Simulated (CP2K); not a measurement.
Runs of CP2K 2026.2 on TiRh. It takes space group P4/mmm (No. 123, tetragonal). Conventional cell: a = 2.988 Å, b = 2.988 Å, c = 3.350 Å, α = 90.00°, β = 90.00°, γ = 90.00°. Rh (site symmetry 4/mmm) is surrounded by 8 Ti at 2.70 Å and 4 Rh at 2.99 Å. Ti (site symmetry 4/mmm) has 8 Rh at 2.70 Å and 4 Ti at 2.99 Å as nearest neighbours. 

```csv
task,level,points a segment of the path (NPOINTS),bands added on the path,cutoff of the non-local correlation (Ry),gap on the mesh (eV),pressure (GPa)
band structure,LDA,8,4,-,none,-10.6
single point,vdW-DF2,-,-,300,none,(a)
band structure,PBEsol,8,4,-,none,(b)
single point,revPBE,-,-,-,none,4.0
single point,OLYP,-,-,-,none,-0.4
```

Alike in all rows: potentials or basis POTENTIAL_UZH Rh GTH-PBE-q17, Ti GTH-PBE-q12; TZVP-MOLOPT-PBE-GTH basis; no spin polarisation; cell as given; k mesh 9 × 9 × 8; smearing fermi-dirac 0.05 eV.

**Question.** Estimate the missing entries.

**Answer.** (a) 13.2; (b) -5.8.

Caveats: the potentials were made for another functional, which shifts forces and pressure; the basis of atomic orbitals isn't converged, which shifts pressures, moduli and gaps.

A k mesh can miss the band edges, and the runs leave out spin-orbit coupling on Rh.

A gap of «none» marks a metal or a gap under the smearing width.

Runs at the PBE level aren't shown here.

Wall time of the runs with 2 atoms in the input: OLYP single point, 1.7 min; vdW-DF2 single point, 1.7 min; PBEsol band structure, 1.7 min; LDA band structure, 1.7 min; revPBE single point, 1.8 min. They ran on one thread of Arm Neoverse V2. The times give a sense of scale, and aren't a controlled comparison. The hosts were shared with other jobs, which can slow a run.
